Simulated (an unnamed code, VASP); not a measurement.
Given: the input of a run of VASP 6.6.1 on Sb.

POSCAR

```
Sb
1.0
    3.1600000000      0.0000000000      0.0000000000
    0.0000000000      3.1600000000      0.0000000000
    0.0000000000      0.0000000000      3.1600000000
Sb
1
Direct
    0.0000000000      0.0000000000      0.0000000000
```

Contents of INCAR.step1:

```
ALGO     = Normal         # electronic algorithm
EDIFF    = 1E-5           # SCF threshold, eV
ENCUT    = 600            # plane-wave cutoff, eV
GGA      = PE             # functional
ISMEAR   = -1             # smearing method
LASPH    = True           # aspherical terms in the spheres
LCHARG   = False          # write CHGCAR
LREAL    = False          # projectors in reciprocal space
LWAVE    = True           # write WAVECAR
NBANDS   = 8              # bands
NELM     = 80             # most SCF steps
PREC     = Accurate       # precision mode
SIGMA    = 0.05           # smearing width, eV
```

INCAR.step2

```
AEXX     = 1.0            # exact-exchange fraction
AGGAC    = 0.0          
ALDAC    = 0.0          
ALGO     = Normal         # electronic algorithm
EDIFF    = 1E-6           # SCF threshold, eV
EDIFFG   = -0.01          # ionic threshold
ENCUT    = 600            # plane-wave cutoff, eV
GGA      = PE             # functional
IBRION   = 2              # ionic algorithm
ISIF     = 3              # what is computed and relaxed
ISMEAR   = -1             # smearing method
ISTART   = 1            
LASPH    = True           # aspherical terms in the spheres
LCHARG   = False          # write CHGCAR
LHFCALC  = True           # exact exchange
LREAL    = False          # projectors in reciprocal space
LWAVE    = False          # write WAVECAR
NELM     = 80             # most SCF steps
NSW      = 60             # ionic steps
PREC     = Accurate       # precision mode
PRECFOCK = Normal       
SIGMA    = 0.05           # smearing width, eV
```

KPOINTS

```
k-points
0
Gamma
  4 4 4
```

Potentials or basis: VASP PAW PBE potentials, release 64 (Sb).

The run is started by

```sh
$ cat potpaw_PBE.64/Sb/POTCAR > POTCAR
$ cp INCAR.step1 INCAR
$ mpirun -np 1 vasp_std > vasp.out
$ cp INCAR.step2 INCAR
$ mpirun -np 1 vasp_std > vasp.out
```

Translate it to the unnamed code. Potentials there: unnamed-code PAW.

As run (the cutoff follows the program's own potentials):

The input input:

```
crystal:
  lattice:
    - [3.16, 0.0, 0.0]
    - [0.0, 3.16, 0.0]
    - [0.0, 0.0, 3.16]
  atoms:
    - { symbol: Sb, position: [0.0, 0.0, 0.0] }
hamiltonian:
  xc: hf
  pseudopotentials: { kind: paw }
kpoints:
  mp_grid: { grid: [4, 4, 4] }
scf:
  occupations: { method: fermi_dirac, width: 0.05 }
output:
  forces: true
  stress: true
  eigenvalues: true
relax:
  f_tol: 0.01
  max_steps: 40
  cell: { stress_tol: 0.05 }
```

Both were run:

|  | VASP | unnamed code | unnamed code less VASP |
| --- | --- | --- | --- |
| gap on the k mesh at the Fermi level, each at its own relaxed structure (eV) | none | none | - |
| relaxed volume (Å³/atom) | 17.01 | 29.44 | +12.433 |
| relaxed cell length with the largest relative difference (Å) | 2.572 | 3.088 | +0.5162 |
| energy change over the relaxation (meV/atom) | -3136 | -29 | +3107.6 |

A gap of «none» marks a metal or a gap that the smearing closes. One of these differences is far larger than is usual between the two programs; its cause wasn't traced. The two sets of potentials don't hold the same shells in valence.

Caveats: the k mesh is coarse (spacing up to 0.50 Å⁻¹), so the values aren't converged, least of all with exact exchange; the volume moved by over 15 % (VASP); the PAW data sets were made with another functional, which shifts forces and pressure a little (VASP); the volume moved by -46 % from the deposited cell, more than functionals usually miss (VASP); the plane-wave basis is chosen anew once the cell has moved, so the energies of steps on either side of that aren't comparable (unnamed code); the PAW data sets come from PBE, with cores solved anew for the run's functional, which leaves a small shift of forces and pressure (unnamed code). The runs have no spin-orbit coupling, so splittings on Sb are missing.

Time and hardware:

|  | VASP | unnamed code |
| --- | --- | --- |
| wall time | not given | 34 s |
| run on | 1 core | 2 threads |
| processor | Intel Xeon Platinum 8488C (Sapphire Rapids) | AMD EPYC 7R13 (Zen 3) |
| GPUs | none | 1 NVIDIA H100 GPU |
| launch command | `mpirun -np 1 vasp_std > vasp.out` | not recorded |

Each time is that of a single run on a shared host, so it is rough. The unnamed code's time covers its whole relaxation, of 5 steps. The unnamed code was a development build. These times show the scale of the cost.
